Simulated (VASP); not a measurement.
Write the native input for VASP 6.6.1 that does the following.

```
Task                   : single point
Functional             : PBEsol
Potentials or basis    : VASP PAW PBE potentials, release 64 (Tl_d, Br)
Cutoff                 : 520 eV
k mesh                 : 4 × 4 × 4
Occupations            : gaussian, width 0.01 eV
Spin                   : no spin polarisation
Dipole correction      : no
Further INCAR settings : ALGO = Normal; EDIFF = 1e-06; NBANDS = 17
```

The structure of TlBr lies in POSCAR:

```
TlBr
1.0
    0.0000000000      3.3420417600      3.3420417600
    3.3420417600      0.0000000000      3.3420417600
    3.3420417600      3.3420417600      0.0000000000
Tl Br
1 1
Direct
    0.0000000000      0.0000000000      0.0000000000
    0.5000000000      0.5000000000      0.5000000000
```

The cell comes from a database or a generator and needn't be the stable form of this composition.

The input as run:

INCAR

```
  PREC = Accurate
  ENCUT = 520
  EDIFF = 1E-6
  ISMEAR = 0
  SIGMA = 0.01
  LREAL = F
  LASPH = T
  NELM = 100
  ALGO = Normal
  ISIF = 2
  LWAVE = F
  LCHARG = T
  GGA = PS
  LELF = T
  LVHAR = T
  NBANDS = 17
```

KPOINTS

```
regular mesh
0
Gamma
  4 4 4
```

Potentials or basis: VASP PAW PBE potentials, release 64 (Tl_d, Br).

The run is started by

```bash
$ cat potpaw_PBE.64/Tl_d/POTCAR potpaw_PBE.64/Br/POTCAR > POTCAR
$ mpirun -np 1 vasp_std > vasp.out
```

It gave:

- Pressure: -1.0 GPa
- Band gap on the k mesh: 2.05 eV, direct

Caveat: the PAW data sets were made with another functional, which shifts forces and pressure a little; spin-orbit coupling is left out, which as a rule narrows the gap of such compounds by several tenths of an eV.

Run time: 12 s on 1 thread of Intel(R) Xeon(R) Platinum 8259CL CPU @ 2.50GHz (Skylake/Cascade Lake), on a shared host, peak memory 0.2 GiB.
